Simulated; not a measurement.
GaSe:

```
CELL_PARAMETERS angstrom
1.88709 1.08951 8.70470
-1.88709 1.08951 8.70470
0.00000 -2.17902 8.70470
ATOMIC_POSITIONS crystal
Se 0.57597 0.57597 0.57597
Se 0.75767 0.75767 0.75767
Ga 0.95354 0.95354 0.95354
Ga 0.04681 0.04681 0.04681
```

Measurements of this composition are mostly on another form, of space group No. 187.

Program: an electronic-structure code. Alike in all runs: task band structure; potentials or basis built-in PAW; cell as given; smearing fermi-dirac 0.05 eV.

**Question.** Order these runs on this cell by their pressure, lowest first.
A. level LDA; spin SOC, no magnetisation; k mesh 6 × 6 × 6; cutoff (eV) 420
B. level r2SCAN; spin SOC, no magnetisation; k mesh 6 × 6 × 6; cutoff (eV) 500
C. level PBE; spin off; k mesh 8 × 8 × 8; cutoff (eV) 420

**Answer.** A (-2.2 GPa), B (-0.1 GPa), C (1.9 GPa).

Caveats: the PAW data sets come from PBE, with cores solved anew for the run's functional, which leaves a small shift of forces and pressure (some runs).

Timing: 3 timed runs behind this (inputs of 4 atoms) needed 31 s to 5.1 min of wall time each, on one thread of Intel Xeon at 2.3 GHz. The hosts were shared, so the times are rough. The program was a development build.
